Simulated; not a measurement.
# Li8ZrO6: the band gap up the ladder of functionals

The task here is to estimate one member of a computed series from the others.

Program: an electronic-structure code. PAW datasets, plane waves. Spin-unpolarised throughout; all numbers are computed.

## The system as given

The cell was relaxed beforehand with r2SCAN.

The symmetry is R-3 (No. 148, trigonal); a = 5.457 Å, c = 15.421 Å in the conventional setting, 8.84 Å³ an atom. Around Li lie 4 O at 1.88–2.00 Å; around Li lie 6 O at 2.13–2.40 Å; around Zr lie 6 O at 2.12 Å; around O lie 6 Li at 1.88–2.40 Å and 1 Zr at 2.12 Å.

Structure file:

```cif
data_structure
_symmetry_space_group_name_H-M 'R-3:H'
_symmetry_Int_Tables_number 148
_cell_length_a 5.4567
_cell_length_b 5.4567
_cell_length_c 15.4212
_cell_angle_alpha 90.000
_cell_angle_beta 90.000
_cell_angle_gamma 120.000
_cell_volume 397.65
loop_
_atom_site_label
_atom_site_type_symbol
_atom_site_symmetry_multiplicity
_atom_site_Wyckoff_symbol
_atom_site_fract_x
_atom_site_fract_y
_atom_site_fract_z
_atom_site_occupancy
Li1 Li 18 f 0.29311 0.31534 0.21146 1
Li2 Li 6 c 0.33333 0.66667 0.32196 1
Zr1 Zr 3 a 0.00000 0.00000 0.00000 1
O1 O 18 f 0.30645 0.31744 0.08169 1
```

Set-up of the first run:

Contents of input.yaml:

```yaml
crystal:
  lattice:
    - [2.7283298239, 1.5752019583, 5.1403984014]
    - [-2.7283298239, 1.5752019583, 5.1403984014]
    - [0.0, -3.1504039166, 5.1403984014]
  atoms:
    - { symbol: Li, position: [0.1038791206, 0.7663129724, 0.4954327422] }
    - { symbol: Li, position: [0.5045672578, 0.8961208794, 0.2336870276] }
    - { symbol: Li, position: [0.2336870276, 0.5045672578, 0.8961208794] }
    - { symbol: Li, position: [0.3447048964, 0.3447048964, 0.3447048964] }
    - { symbol: Li, position: [0.6552951036, 0.6552951036, 0.6552951036] }
    - { symbol: Li, position: [0.7663129724, 0.4954327422, 0.1038791206] }
    - { symbol: Li, position: [0.4954327422, 0.1038791206, 0.7663129724] }
    - { symbol: Li, position: [0.8961208794, 0.2336870276, 0.5045672578] }
    - { symbol: Zr, position: [0.0, 0.0, 0.0] }
    - { symbol: O, position: [0.2357559725, 0.9073245827, 0.6118615625] }
    - { symbol: O, position: [0.3881384375, 0.7642440275, 0.0926754173] }
    - { symbol: O, position: [0.0926754173, 0.3881384375, 0.7642440275] }
    - { symbol: O, position: [0.9073245827, 0.6118615625, 0.2357559725] }
    - { symbol: O, position: [0.6118615625, 0.2357559725, 0.9073245827] }
    - { symbol: O, position: [0.7642440275, 0.0926754173, 0.3881384375] }
kpoints:
  mp_grid: { grid: [6, 6, 6] }
  band_path:
    path:
      - [[0.0, 0.0, 0.0], [-0.5, -0.5, -0.5], [-0.5, -0.2292685886981, -0.7707314113019]]
      - [[-0.2292685886981, 0.2292685886981, -0.5], [7.172558402595e-17, 1.046591104535e-18, -0.5], [0.0, 0.0, 0.0], [-3.597287664068e-17, 0.364634294349, -0.364634294349]]
      - [[-0.364634294349, 2.09318220907e-18, -0.635365705651], [-0.5, 2.09318220907e-18, -0.5], [0.0, 0.0, 0.0]]
    npoints: 10
hamiltonian:
  xc: pbe
scf:
  occupations: { method: fermi_dirac, width: 0.02 }
  n_extra_bands: 7
output:
  forces: true
  stress: true
  eigenvalues: true
```

Among the steps run: PBE bands along the symmetry lines; r2SCAN; HSE06; PBE+SOC; PBE0.

One table of the session follows, with a row left open; its other results are not shown here.

```
  level  gap (eV)
    PBE      5.01
 r2SCAN      5.56
  HSE06      6.65
PBE+SOC      5.00
   PBE0         ?
```

Estimate the missing values for PBE0.

As computed: gap (eV): 7.42. In the column «gap (eV)» it is the highest.

Meshes: PBE 6×6×6, r2SCAN 6×6×6, HSE06 4×4×4, PBE+SOC 6×6×6, PBE0 4×4×4

Against HSE06, PBE is short by 1.64 eV, at 75 % of it, and r2SCAN 84 %. PBE0 lies 0.76 eV above HSE06, which differs from it by screening the long-range exchange.

Caveats from the session: Warnings in the runs' records: stress scf threshold loose, stress exchange threshold loose.

Time and hardware: 5 timed runs behind this (inputs of 15 atoms) took 5.9 to 91 s of wall time each (median 28 s), on one NVIDIA H100 GPU, with 2 threads of AMD EPYC 7R13 (Zen 3). Among them: r2SCAN single point, 5.9 s; PBE band structure, 15 s; HSE06 single point, 73 s; PBE0 single point, 91 s. This isn't a like-for-like benchmark. The hosts were shared, and the program was a development build.
